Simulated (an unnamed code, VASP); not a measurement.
This is a calculation of GaP for VASP 6.6.1.

INCAR

```
PREC     = Accurate       # precision mode
ENCUT    = 520            # plane-wave cutoff, eV
EDIFF    = 1E-6           # SCF threshold, eV
ISMEAR   = 0              # smearing method
SIGMA    = 0.028999999999999998 # smearing width, eV
LREAL    = F              # projectors in reciprocal space
LASPH    = T              # aspherical terms in the spheres
NELM     = 80             # most SCF steps
ALGO     = Normal         # electronic algorithm
ISIF     = 2              # what is computed and relaxed
LWAVE    = F              # write WAVECAR
LCHARG   = F              # write CHGCAR
GGA      = PE             # functional
NBANDS   = 26             # bands
```

KPOINTS

```
regular mesh
0
Gamma
  8 8 4
```

Contents of POSCAR:

```
GaP
1.0
    3.8417188846      0.0000000000      0.0000000000
   -1.9208594423      3.3270261483      0.0000000000
    0.0000000000      0.0000000000      6.3329327300
Ga P
2 2
Direct
    0.3333333333      0.6666666667      0.0000544900
    0.6666666667      0.3333333333      0.5000544900
    0.3333333333      0.6666666667      0.3739455100
    0.6666666667      0.3333333333      0.8739455100
```

Potentials or basis: VASP PAW PBE potentials, release 64 (Ga_d, P).

Launch:

```console
$ cat potpaw_PBE.64/Ga_d/POTCAR potpaw_PBE.64/P/POTCAR > POTCAR
$ mpirun -np 1 vasp_std > vasp.out
```

Problem. Set up the same calculation for the unnamed code. Potentials there: unnamed-code PAW.

Solution. As run (the cutoff follows the program's own potentials):

File input.yaml:

```yaml
crystal:
  lattice:
    - [3.8417188846, 0.0, 0.0]
    - [-1.9208594423, 3.3270261483, 0.0]
    - [0.0, 0.0, 6.33293273]
  atoms:
    - { symbol: Ga, position: [0.3333333333, 0.6666666667, 5.449e-05] }
    - { symbol: Ga, position: [0.6666666667, 0.3333333333, 0.50005449] }
    - { symbol: P, position: [0.3333333333, 0.6666666667, 0.37394551] }
    - { symbol: P, position: [0.6666666667, 0.3333333333, 0.87394551] }
hamiltonian:
  xc: pbe
  pseudopotentials: { kind: paw }
kpoints:
  mp_grid: { grid: [8, 8, 4] }
scf:
  occupations: { method: gaussian, width: 0.029 }
output:
  forces: true
  stress: true
  eigenvalues: true
```

Potentials or basis: unnamed-code PAW.

Launch:

```console
$ dft run input.yaml --threads 2 --pin off --max-ram 5632MiB --backend cpu --events-out ev --progress --plain --runs-dir out
```

Both were run:

|  | VASP | unnamed code | unnamed code less VASP |
| --- | --- | --- | --- |
| gap on the k mesh at the Fermi level (eV) | 1.37 | 1.37 | +0.001 |
| least direct gap on the mesh (eV) | 1.37 | 1.37 | +0.001 |
| pressure (GPa) | 2.4 | 2.5 | +0.07 |

A k mesh can miss the band edges. PBE gaps usually lie below the measured ones, often by a third to a half.

Time and hardware:

|  | VASP | unnamed code |
| --- | --- | --- |
| wall time | not given | 2.8 s |
| run on | 1 core | 2 threads |
| processor | Intel Xeon Platinum 8488C (Sapphire Rapids) | Intel Xeon at 2.7 GHz |
| launch command | `mpirun -np 1 vasp_std > vasp.out` | `dft run input.yaml --threads 2 --pin off --max-ram 5632MiB --backend cpu --events-out ev --progress --plain --runs-dir out` |

Each time is that of a single run on a host shared with other jobs, which can slow it. A time includes anything else that the run computed. The unnamed code was a development build. These times show the scale of the cost.
